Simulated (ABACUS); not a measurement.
# KMnF3 (Pm-3m) in ABACUS: equation of state

How stiff is KMnF3 in PBE, and what volume does it want? The cell is scaled to several volumes.

Program: ABACUS 3.10.1. These are calculated values, not measurements. Logs are shortened: lines on timing, memory, paths and dates and some standing lists are left out, and cuts for length are marked.

**1. The crystal as given**

It takes space group Pm-3m (No. 221, cubic). Conventional cell: a = 4.189 Å, b = 4.189 Å, c = 4.189 Å, α = 90.00°, β = 90.00°, γ = 90.00°. Around Mn (site symmetry m-3m) lie 6 F at 2.09 Å. Around K (site symmetry m-3m) lie 12 F at 2.96 Å. Around F (site symmetry 4/mmm) lie 2 Mn at 2.09 Å.

**2. Equation of state, PBE, collinear spin, ferromagnetic start, 13.82 Å³/atom (volume scaled by 0.94)**

The input, INPUT:

```
INPUT_PARAMETERS
suffix              KMnF3
calculation         scf
basis_type          pw
pseudo_dir          ./
symmetry            1
dft_functional      pbe
ecutwfc             97
pseudo_rcut         10
nspin               2
nbands              30
ks_solver           dav
smearing_method     fd
smearing_sigma      0.00367493
scf_thr             1e-08
scf_nmax            100
mixing_type         broyden
mixing_beta         0.4
cal_force           1
cal_stress          1
kpar                4
```

The input, STRU:

```
ATOMIC_SPECIES
Mn 54.9380 Mn.upf
K 39.0983 K.upf
F 18.9984 F.upf

LATTICE_CONSTANT
1.8897261246

LATTICE_VECTORS
4.1037800852 0.0000000000 0.0000000000
0.0000000000 4.1037800852 0.0000000000
0.0000000000 0.0000000000 4.1037800852

ATOMIC_POSITIONS
Direct

Mn
0.0
1
0.0000000000 0.0000000000 0.0000000000 1 1 1 mag 4

K
0.0
1
0.5000000000 0.5000000000 0.5000000000 1 1 1 mag 0

F
0.0
3
0.0000000000 0.0000000000 0.5000000000 1 1 1 mag 0
0.0000000000 0.5000000000 0.0000000000 1 1 1 mag 0
0.5000000000 0.0000000000 0.0000000000 1 1 1 mag 0
```

The input, KPT:

```
K_POINTS
0
Gamma
6 6 6 0 0 0
```

Potentials or basis: PseudoDojo NC SR 0.4.1 PBE standard, plane waves.

Run with:

```
$ OMP_NUM_THREADS=1 mpirun -np 4 abacus > log
```

running log:

```text
ABACUS v3.10.1

               Atomic-orbital Based Ab-initio Computation at UStc

 ------------------------------------------------------------------------------------

 READING GENERAL INFORMATION
                           global_out_dir = OUT.KMnF3/
                           global_in_card = INPUT
                               pseudo_dir = ./
                              orbital_dir =
                                    DSIZE = 4
                                    GSIZE = 1

 READING UNITCELL INFORMATION
                                    ntype = 3
                  lattice constant (Bohr) = 1.88973
              lattice constant (Angstrom) = 1

 READING ATOM TYPE 1
                               atom label = Mn
                      L=0, number of zeta = 1
                      L=1, number of zeta = 1
                      L=2, number of zeta = 1
             number of atom for this type = 1
               magnetization of element 1 = 4

 READING ATOM TYPE 2
                               atom label = K
                      L=0, number of zeta = 1
                      L=1, number of zeta = 1
                      L=2, number of zeta = 1
             number of atom for this type = 1
               magnetization of element 2 = 0

 READING ATOM TYPE 3
                               atom label = F
                      L=0, number of zeta = 1
                      L=1, number of zeta = 1
                      L=2, number of zeta = 1
             number of atom for this type = 3
               magnetization of element 3 = 0

                        TOTAL ATOM NUMBER = 5
DIRECT COORDINATES
    atom                   x                   y                   z     mag                  vx                  vy                  vz
taud_Mn1            0.0000000000        0.0000000000        0.0000000000  4.0000        0.0000000000        0.0000000000        0.0000000000
taud_K1            0.5000000000        0.5000000000        0.5000000000  0.0000        0.0000000000        0.0000000000        0.0000000000
taud_F1            0.0000000000        0.0000000000        0.5000000000  0.0000        0.0000000000        0.0000000000        0.0000000000
taud_F2            0.0000000000        0.5000000000        0.0000000000  0.0000        0.0000000000        0.0000000000        0.0000000000
taud_F3            0.5000000000        0.0000000000        0.0000000000  0.0000        0.0000000000        0.0000000000        0.0000000000

                          Volume (Bohr^3) = 466.39
                             Volume (A^3) = 69.1117

 Lattice vectors: (Cartesian coordinate: in unit of a_0)
             +4.10378                  +0                  +0
                   +0            +4.10378                  +0
                   +0                  +0            +4.10378
 Reciprocal vectors: (Cartesian coordinate: in unit of 2 pi/a_0)
            +0.243678                  -0                  +0
                   -0           +0.243678                  -0
                   +0                  -0           +0.243678
 The esolver type has been set to : ksdft_pw

                PAO radial cut off (Bohr) = 10

 Read in pseudopotential file is Mn.upf
                     pseudopotential type = NC
          exchange-correlation functional = PBE
                 nonlocal core correction = 1
                        valence electrons = 15
                                     lmax = 2
                           number of zeta = 4
                     number of projectors = 6
                           L of projector = 0
[... 5 lines left out ...]
                PAO radial cut off (Bohr) = 10

 Read in pseudopotential file is K.upf
                     pseudopotential type = NC
          exchange-correlation functional = PBE
                 nonlocal core correction = 1
                        valence electrons = 9
                                     lmax = 2
                           number of zeta = 3
                     number of projectors = 6
                           L of projector = 0
[... 5 lines left out ...]
                PAO radial cut off (Bohr) = 10

 Read in pseudopotential file is F.upf
                     pseudopotential type = NC
          exchange-correlation functional = PBE
                 nonlocal core correction = 1
                        valence electrons = 7
                                     lmax = 2
                           number of zeta = 2
                     number of projectors = 5
                           L of projector = 0
                           L of projector = 0
                           L of projector = 1
                           L of projector = 1
                           L of projector = 2
     initial pseudo atomic orbital number = 27
 The readin total magnetization is 4

 SETUP THE ELECTRONS NUMBER
            electron number of element Mn = 15
      total electron number of element Mn = 15
[... 63 lines left out ...]
       4  0.50000000  0.00000000  0.00000000  0.0139       3
       5  0.16666667  0.16666667  0.00000000  0.0556       7
       6  0.33333333  0.16666667  0.00000000  0.1111       8
[... 12 lines left out ...]
      19  0.50000000  0.50000000  0.33333333  0.0278      93
      20  0.50000000  0.50000000  0.50000000  0.0046     129

                               nkstot now = 20
[... K-POINTS DIRECT COORDINATES: 20 rows ...]

           k-point number in this process = 5
       minimum distributed K point number = 5
[... stars of the k points ...]
                             nks(nspin=2) = 10
                          nkstot(nspin=2) = 40

[... K-POINTS CARTESIAN COORDINATES: 10 rows ...]

[... K-POINTS DIRECT COORDINATES: 10 rows ...]

 SETUP PLANE WAVES FOR WAVE FUNCTIONS
     energy cutoff for wavefunc (unit:Ry) = 97
              fft grid for wave functions = [ 50, 50, 50 ]
                    number of plane waves = 8409
                         number of sticks = 505

 PARALLEL PW FOR WAVE FUNCTIONS
     PROC   COLUMNS(POT)             PW
        1            505           8409
 --------------- sum -------------------
        1            505           8409

 SETUP NONLOCAL PSEUDOPOTENTIALS IN PLANE WAVE BASIS
 Mn non-local projectors:
 projector 1 L=0
 projector 2 L=0
 projector 3 L=1
 projector 4 L=1
 projector 5 L=2
 projector 6 L=2
 K non-local projectors:
 projector 1 L=0
 projector 2 L=0
 projector 3 L=1
 projector 4 L=1
 projector 5 L=2
 projector 6 L=2
 F non-local projectors:
 projector 1 L=0
 projector 2 L=0
 projector 3 L=1
 projector 4 L=1
 projector 5 L=2
      TOTAL NUMBER OF NONLOCAL PROJECTORS = 75

 Init Non-Local PseudoPotential table :
 Init Non-Local-Pseudopotential done.

                                     npwx = 7528

 Make real space PAO into reciprocal space.
       max mesh points in Pseudopotential = 1001
     dq(describe PAO in reciprocal space) = 0.01
                                    max q = 1186

 number of pseudo atomic orbitals for Mn is 4
WARNING: norm of atomic wavefunction # 4 of atomic type Mn is 0.999871, renormalized

 number of pseudo atomic orbitals for K is 3
WARNING: norm of atomic wavefunction # 3 of atomic type K is 0.990334, renormalized

 number of pseudo atomic orbitals for F is 2

 -------------------------------------------
 SELF-CONSISTENT
 -------------------------------------------
                                 init_chg = atomic

 PW ALGORITHM --------------- ION=   1  ELEC=   1--------------------------------

          total magnetism (Bohr mag/cell) = 4.99996
       absolute magnetism (Bohr mag/cell) = 5.00052
                        nelec for spin up = 25
                      nelec for spin down = 20
[... 161 lines left out ...]
 Density error is 1.74570066483e-09
                          Error Threshold = 3.39470019441e-11
----------------------------------------------------------
     Energy           Rydberg                 eV
----------------------------------------------------------
 E_KohnSham     -426.3099851294      -5800.2449120555
 E_KS(sigma->0) -426.3099851262      -5800.2449120110
 E_Harris       -426.3097618962      -5800.2418748123
 E_band         -35.8197912576       -487.3532622743
 E_one_elec     -228.6571936941      -3111.0407229293
 E_Hartree      137.4687869827       1870.3588001127
 E_xc           -83.1931267212       -1131.9005578449
 E_Ewald        -251.9284516902      -3427.6624313050
 E_entropy(-TS) -0.0000000065        -0.0000000891
 E_descf        0.0000000000         0.0000000000
 E_exx          0.0000000000         0.0000000000
 E_Fermi        0.6820808235         9.2801856964
----------------------------------------------------------

 charge density convergence is achieved
 final etot is -5800.2449121 eV
 EFERMI = 9.2801856964 eV

 STATE ENERGY(eV) AND OCCUPATIONS    NSPIN == 2
SPIN UP :
 1/5 kpoint (Cartesian) = 0.0000 0.0000 0.0000 (7497 pws)
       1       -72.8510     0.00462963
       2       -41.8165     0.00462963
       3       -41.8165     0.00462963
       4       -41.8165     0.00462963
       5       -22.4665     0.00462963
       6       -16.6557     0.00462963
[... 150 lines left out ...]
      29        15.6023    6.78871e-57
      30        15.7004    9.53074e-58

SPIN DOWN :
 1/5 kpoint (Cartesian) = 0.0000 0.0000 0.0000 (7497 pws)
       1       -68.1759     0.00462963
       2       -36.8634     0.00462963
       3       -36.8634     0.00462963
       4       -36.8634     0.00462963
       5       -22.4659     0.00462963
       6       -16.4865     0.00462963
[... 22 lines left out ...]
      29        15.9283    8.33384e-61
      30        15.9283    8.33384e-61

[... levels at 4 further k points ...]

------------------------------------------------------------------------------------------
 TOTAL-FORCE (eV/Angstrom)
------------------------------------------------------------------------------------------
                       Mn1         0.0000000000         0.0000000000         0.0000000000
                        K1         0.0000000000         0.0000000000         0.0000000000
                        F1         0.0000000000         0.0000000000         0.0000000000
                        F2         0.0000000000         0.0000000000         0.0000000000
                        F3         0.0000000000         0.0000000000         0.0000000000
------------------------------------------------------------------------------------------

----------------------------------------------------------------
 TOTAL-STRESS (KBAR)
----------------------------------------------------------------
        81.7305274681        -0.0000000000         0.0000000000
         0.0000000000        81.7305274681        -0.0000000000
         0.0000000000         0.0000000000        81.7305274681
----------------------------------------------------------------
 TOTAL-PRESSURE: 81.730527 KBAR

 --------------------------------------------
 !FINAL_ETOT_IS -5800.2449120555447735 eV
 --------------------------------------------
```

It took 44 s on 4 MPI ranks of Intel Xeon at 2.60GHz (Ice Lake), shared host; peak memory 0.88 GiB.

Results:

| Quantity | Value |
| --- | --- |
| Free energy | -5800.2449 eV |
| Pressure | 8.2 GPa |
| Band gap on the k mesh | 1.28 eV, indirect (least direct gap 2.04 eV) |
| Net moment | 5.00 μB per cell |
| Absolute moment | 5.01 μB per cell |

Caveat: a cell with one magnetic atom can't hold antiferromagnetic order, which such compounds often take.

**3. Equation of state, PBE, collinear spin, ferromagnetic start, 14.12 Å³/atom (volume scaled by 0.96)**

INPUT is that of step 2.

Edit STRU of step 2 so:

```diff
@@ -9,5 +9,5 @@
 LATTICE_VECTORS
-4.1037800852 0.0000000000 0.0000000000
-0.0000000000 4.1037800852 0.0000000000
-0.0000000000 0.0000000000 4.1037800852
+4.1326808972 0.0000000000 0.0000000000
+0.0000000000 4.1326808972 0.0000000000
+0.0000000000 0.0000000000 4.1326808972
```

KPT is that of step 2.

Potentials or basis: PseudoDojo NC SR 0.4.1 PBE standard, plane waves.

Run with:

```
$ OMP_NUM_THREADS=1 mpirun -np 4 abacus > log
```

It took 46 s on 4 MPI ranks of Intel Xeon at 2.60GHz (Ice Lake), shared host; peak memory 0.88 GiB.

It converged, with:

| Item | Value |
| --- | --- |
| Free energy | -5800.3109 eV |
| Pressure | 6.2 GPa |
| Band gap on the k mesh | 1.32 eV, indirect (least direct gap 2.12 eV) |
| Net moment | 5.00 μB per cell |
| Absolute moment | 5.01 μB per cell |

Caveat: a cell with one magnetic atom can't hold antiferromagnetic order, which such compounds often take.

**4. Equation of state, PBE, collinear spin, ferromagnetic start, 14.41 Å³/atom (volume scaled by 0.98)**

INPUT is that of step 3.

Edit STRU of step 3 so:

```diff
@@ -9,5 +9,5 @@
 LATTICE_VECTORS
-4.1326808972 0.0000000000 0.0000000000
-0.0000000000 4.1326808972 0.0000000000
-0.0000000000 0.0000000000 4.1326808972
+4.1611830454 0.0000000000 0.0000000000
+0.0000000000 4.1611830454 0.0000000000
+0.0000000000 0.0000000000 4.1611830454
```

KPT is that of step 3.

Run with:

```
$ OMP_NUM_THREADS=1 mpirun -np 4 abacus > log
```

It took 46 s on 4 MPI ranks of Intel Xeon at 2.60GHz (Ice Lake), shared host; peak memory 0.92 GiB.

The run converged. Its results:

```yaml
Free_energy: -5800.3597 eV
Pressure: 4.4 GPa
Band_gap_on_the_k_mesh: 1.36 eV, indirect (least direct gap 2.19 eV)
Net_moment: 5.00 μB per cell
Absolute_moment: 5.01 μB per cell
```

Caveat: a cell with one magnetic atom can't hold antiferromagnetic order, which such compounds often take.

**5. Equation of state, PBE, collinear spin, ferromagnetic start, 14.70 Å³/atom**

INPUT is that of step 4.

Edit STRU of step 4 so:

```diff
@@ -9,5 +9,5 @@
 LATTICE_VECTORS
-4.1611830454 0.0000000000 0.0000000000
-0.0000000000 4.1611830454 0.0000000000
-0.0000000000 0.0000000000 4.1611830454
+4.1893000000 0.0000000000 0.0000000000
+0.0000000000 4.1893000000 0.0000000000
+0.0000000000 0.0000000000 4.1893000000
```

KPT is that of step 4.

Run with:

```
$ OMP_NUM_THREADS=1 mpirun -np 4 abacus > log
```

It took 46 s on 4 MPI ranks of Intel Xeon at 2.60GHz (Ice Lake), shared host; peak memory 0.92 GiB.

Results (log left out):

```yaml
Free_energy: -5800.3933 eV
Pressure: 2.9 GPa
Band_gap_on_the_k_mesh: 1.40 eV, indirect (least direct gap 2.26 eV)
Net_moment: 5.00 μB per cell
Absolute_moment: 5.01 μB per cell
```

Caveat: a cell with one magnetic atom can't hold antiferromagnetic order, which such compounds often take.

**6. Equation of state, PBE, collinear spin, ferromagnetic start, 15.00 Å³/atom (volume scaled by 1.02)**

INPUT is that of step 5.

Edit STRU of step 5 so:

```diff
@@ -9,5 +9,5 @@
 LATTICE_VECTORS
-4.1893000000 0.0000000000 0.0000000000
-0.0000000000 4.1893000000 0.0000000000
-0.0000000000 0.0000000000 4.1893000000
+4.2170445172 0.0000000000 0.0000000000
+0.0000000000 4.2170445172 0.0000000000
+0.0000000000 0.0000000000 4.2170445172
```

KPT is that of step 5.

Potentials or basis: PseudoDojo NC SR 0.4.1 PBE standard, plane waves.

Run with:

```
$ OMP_NUM_THREADS=1 mpirun -np 4 abacus > log
```

Run time: 50 s. Hardware: 4 MPI ranks of Intel Xeon at 2.60GHz (Ice Lake), shared host; peak memory 0.92 GiB.

It converged, with:

* Free energy: -5800.4131 eV
* Pressure: 1.4 GPa
* Band gap on the k mesh: 1.43 eV, indirect (least direct gap 2.33 eV)
* Net moment: 5.00 μB per cell
* Absolute moment: 5.01 μB per cell

Caveat: a cell with one magnetic atom can't hold antiferromagnetic order, which such compounds often take.

**7. Equation of state, PBE, collinear spin, ferromagnetic start, 15.29 Å³/atom (volume scaled by 1.04)**

INPUT is that of step 6.

Edit STRU of step 6 so:

```diff
@@ -9,5 +9,5 @@
 LATTICE_VECTORS
-4.2170445172 0.0000000000 0.0000000000
-0.0000000000 4.2170445172 0.0000000000
-0.0000000000 0.0000000000 4.2170445172
+4.2444286904 0.0000000000 0.0000000000
+0.0000000000 4.2444286904 0.0000000000
+0.0000000000 0.0000000000 4.2444286904
```

KPT is that of step 6.

Run with:

```
$ OMP_NUM_THREADS=1 mpirun -np 4 abacus > log
```

Wall time 57 s (4 MPI ranks of Intel Xeon at 2.60GHz (Ice Lake), shared host); peak memory 0.92 GiB.

The run converged. Its results:

```
Free energy            : -5800.4205 eV
Pressure               : 0.2 GPa
Band gap on the k mesh : 1.47 eV, indirect (least direct gap 2.39 eV)
Net moment             : 5.00 μB per cell
Absolute moment        : 5.01 μB per cell
```

Caveat: a cell with one magnetic atom can't hold antiferromagnetic order, which such compounds often take.

**8. Equation of state, PBE, collinear spin, ferromagnetic start, 15.59 Å³/atom (volume scaled by 1.06)**

INPUT is that of step 7.

Edit STRU of step 7 so:

```diff
@@ -9,5 +9,5 @@
 LATTICE_VECTORS
-4.2444286904 0.0000000000 0.0000000000
-0.0000000000 4.2444286904 0.0000000000
-0.0000000000 0.0000000000 4.2444286904
+4.2714639970 0.0000000000 0.0000000000
+0.0000000000 4.2714639970 0.0000000000
+0.0000000000 0.0000000000 4.2714639970
```

KPT is that of step 7.

Run with:

```
$ OMP_NUM_THREADS=1 mpirun -np 4 abacus > log
```

Run time: 57 s. Hardware: 4 MPI ranks of Intel Xeon at 2.60GHz (Ice Lake), shared host; peak memory 0.96 GiB.

It converged, with:

- Free energy: -5800.4169 eV
- Pressure: -1.0 GPa
- Band gap on the k mesh: 1.50 eV, indirect (least direct gap 2.45 eV)
- Net moment: 5.00 μB per cell
- Absolute moment: 5.01 μB per cell

Caveat: a cell with one magnetic atom can't hold antiferromagnetic order, which such compounds often take.

**9. Equation of state, PBE, collinear spin, ferromagnetic start**

Potentials or basis: PseudoDojo NC SR 0.4.1 PBE standard, plane waves.

No new run: the results of the series are fitted here.

What came out:

```
Equilibrium volume                      : 15.34 Å³/atom
Bulk modulus                            : 62 GPa
Pressure derivative of the bulk modulus : 4.6
```

Energy against volume, from the lowest point:
```tsv
volume (Å³/atom)	energy (meV/atom)
13.822	35.12
14.116	21.93
14.411	12.16
14.705	5.45
14.999	1.49
15.293	0.00
15.587	0.73
```

**10. How close it comes**

Step 9. The cell as given is a measured one (14.70 Å³/atom); PBE puts the equilibrium volume +4.3 % from it, thermal expansion not counted.
